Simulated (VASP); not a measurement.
Crystal: ZrPbO3.

```
CELL_PARAMETERS angstrom
4.20893 0.00000 0.00000
0.00000 4.20893 0.00000
0.00000 0.00000 4.20893
ATOMIC_POSITIONS crystal
Zr 0.00000 0.00000 0.00000
Pb 0.50000 0.50000 0.50000
O 0.50000 0.00000 0.00000
O 0.00000 0.00000 0.50000
O 0.00000 0.50000 0.00000
```

The cell is a database's computed one.

* Program: VASP 6.6.1
* Task: relaxation of cell and atoms
* Functional: LDA
* Potentials or basis: VASP PAW LDA potentials, release 64 (Zr_sv, Pb_d, O)
* Cutoff: 600 eV
* k mesh: 6 × 6 × 6
* Occupations: gaussian, width 0.02 eV
* Spin: no spin polarisation

At the start: pressure -10.9 GPa; volume 14.91 Å³/atom.

Task: How do energy, volume and symmetry change on relaxing?

Result: Over 4 steps the energy falls by 36.9 meV/atom and the volume is 13.89 Å³/atom (-6.8 %); space group Pm-3m (No. 221, to 0.05 Å).

Step by step:
```csv
step,energy change (eV),largest force (eV/Å),pressure (GPa),volume (Å³)
1,0.0000,0.0000,-10.94,74.56
2,0.0878,0.0000,17.42,64.10
3,-0.1845,0.0000,-0.22,69.57
4,-0.1846,0.0000,0.03,69.47
```

Final structure:
```xyz
5
Lattice="4.1109 0.0000 0.0000 0.0000 4.1109 0.0000 0.0000 0.0000 4.1109" Properties=species:S:1:pos:R:3 pbc="T T T"
Zr    0.0000    0.0000    0.0000
Pb    2.0555    2.0555    2.0555
O     2.0555    0.0000    0.0000
O     0.0000    0.0000    2.0555
O     0.0000    2.0555    0.0000
```

Run time: the LDA cell relaxation behind this (5 atoms in its input) needed 3.5 min on one MPI rank of AMD EPYC 7R43 (Zen 3). Launch command: `mpirun -np 1 vasp_std > vasp.out`. The host was shared with other jobs.
